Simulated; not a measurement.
## W: the change of pressure with volume scale

All results are calculated. Periodic Kohn-Sham DFT of a crystal at fixed atoms, scaled to volume_scale times the given cell; pressure positive in compression, energy less spherical unpolarised free atoms, largest_vzz the field gradient of largest size among the nuclei.

The cell before it is scaled or strained (space group Fm-3m, No. 225):
```
cell vectors (Å)
   0.0000     2.0300     2.0300
   2.0300     0.0000     2.0300
   2.0300     2.0300     0.0000
atoms (fractions of the cell vectors)
W   0.00000  0.00000  0.00000
```

Settings of every row: method all-electron PAW; functional PBE; relativity scalar; k mesh 14x14x14; filling fermi-dirac; smearing width 0.05 eV; nucleus gaussian.

Atom start moment: 0 on all atoms.

Limits: no spin-orbit coupling on heavy atoms.

```csv
row,volume scale,V (Å³/atom),pressure (GPa)
1,0.94,15.727,14.006
2,0.96,16.062,7.17
3,0.98,16.396,1.002
4,0.99,16.564,-1.854
5,1.01,16.898,?
6,1.02,17.065,-9.582
7,1.04,17.4,-14.094
8,1.06,17.735,-18.149
```

Question: what pressure should row 5 give?

Worked fit of pressure. Take u = (V_r/V)^(2/3) − 1 with V_r = 16.564 Å³ an atom, which is twice the finite (Eulerian) strain; such expansions in the strain, on which the Birch-Murnaghan equation of state is built, carry the rest volume and the bulk modulus. The shown rows have u = 0.03517, 0.02073, 0.00682, 0, -0.01967, -0.03229, -0.04452. Least squares give pressure = −1.861 + 413.48 × u + 1070.29 × u² GPa; a straight line predicts inner rows, each left out in turn, worse (root mean square 0.58 against 0.0066 GPa). The rows lie off it by 0.001, 0.000, -0.007, 0.007, -0.002, 0.002, -0.001 (root mean square 0.0039 GPa). The pressure vanishes at u = 0.0044, or V = 16.45 Å³ an atom, and there the bulk modulus at fixed shape and fractions is B = −V dP/dV = (2/3)(1 + u) dP/du = 283 GPa. The withheld row has u = -0.01322, so the fit gives −1.861 + 413.48 × (-0.01322) + 1070.29 × (-0.01322)² = -7.140 GPa.

The calculation gave -7.139 GPa. The fit lies 0.001 GPa (0.0031 % of the column's range) below it, one unit of the last digit.

Cost: 8 timed runs behind this took 3.4 to 7.5 s of wall time each (median 5.1 s), on one thread of Arm Neoverse V1 or Intel Xeon 6975P-C (Granite Rapids). Launch command: `dft run input.yaml --threads 1 --pin off --max-ram 3072MiB --backend cpu --events-out ev --progress --plain --runs-dir out`. The hosts were shared, and the program was a development build.
